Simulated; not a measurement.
A 5-atom cell of Li3OCl (Pm-3m) from a materials database, relaxed with r2SCAN, was run in a plane-wave code under altered settings. All numbers are computed, without spin polarisation but where a row says otherwise.

```
Li Cl O
1.0
     3.84896    0.00000    0.00000
     0.00000    3.84896    0.00000
     0.00000    0.00000    3.84896
Li Cl O
3 1 1
Direct
  0.00000 0.50000 0.50000
  0.50000 0.00000 0.50000
  0.50000 0.50000 0.00000
  0.00000 0.00000 0.00000
  0.50000 0.50000 0.50000
```

The base run's other keys:
```yaml
kpoints:
  mp_grid: { grid: [4, 4, 4] }
hamiltonian:
  xc: r2scan
scf:
  occupations: { method: fixed }
  n_extra_bands: 5
```

It takes 6 iterations with 1419 plane waves at 500 eV and 10 k points, and leaves a mean stress of +0.05 GPa. The gap over this mesh is 5.608 eV. It ran on 4 threads of Arm Neoverse N1 (shared host).

Outcomes, with energy and stress as changes against the base:
```
                                               setting            outcome  ΔF (meV/atom)  Δ mean stress (GPa)  gap on the mesh (eV)  iterations  wall time
                 scf.convergence.dr2_threshold: 0.0001  converged, warned            0.0                  0.0                 5.608           6      1.4 s
                                    basis.ecutwfc: 500          converged            0.0                 0.00                 5.608           6      1.4 s
                         scf.occupations: gaussian 0.2          converged            0.0                 0.00                 5.608           6      1.4 s
                                    scf.mixing.ndim: 2          converged            0.0                 0.00                 5.608           9      1.5 s
           hamiltonian.xc: pbesol (cutoff then 420 eV)          converged              –                -0.44                 4.743           6     0.62 s
                         scf.occupations: gaussian 0.5          converged            0.0                 0.00                 5.608           6      1.3 s
                                    basis.ecutwfc: 350  converged, warned          +15.9                +0.04                 5.608           7     0.98 s
hamiltonian.pseudopotentials: nc (cutoff then 1290 eV)          converged              –                -0.03                 5.611           8      3.8 s
                           scf.occupations: cold 0.001          converged            0.0                 0.00                 5.608           6      1.4 s
              magnetization.initial_magnetization: 6.0            refused              –                    –                     –           –     0.13 s
```
A dash marks a value that wasn't obtained or can't be compared. Stress is positive in compression. The base took 1.4 s.

- scf.convergence.dr2_threshold: 0.0001. It converges in 6 iterations, as the base does. Even so loose a threshold leaves the results unchanged here, which can't be counted on. Warned: force scf threshold loose, stress scf threshold loose.
- hamiltonian.xc: pbesol. The cutoff follows the functional, from 500 to 420 eV. The mean stress moves by -0.44 GPa and the gap on the mesh by -0.865 eV (to 4.743). It's another functional on the same cell, so totals aren't comparable.
- basis.ecutwfc: 350. 847 plane waves in place of 1419. The free energy moves by +15.9 meV an atom, the mean stress by +0.04 GPa and the gap on the mesh by -0.001 eV (to 5.608). The basis is too small: these are errors of the cutoff. Warned: cutoff below recommended.
- magnetization.initial_magnetization: 6.0. The input is refused before any iteration. Error: inconsistent input (scf.occupations.method, magnetization): a σ = 0 step fill (method: fixed, or a smearing width below the step floor) with no hard lock on the total moment puts the same N_el/2 bands in each spin channel, which gives a total moment of zero, but the starting moments sum to +6.0000 μB […]

Within 1 meV an atom, 0.1 GPa and 0.005 eV of the base stay: scf.convergence.dr2_threshold: 0.0001; basis.ecutwfc: 500; scf.occupations: gaussian 0.2; scf.mixing.ndim: 2; scf.occupations: gaussian 0.5; scf.occupations: cold 0.001.
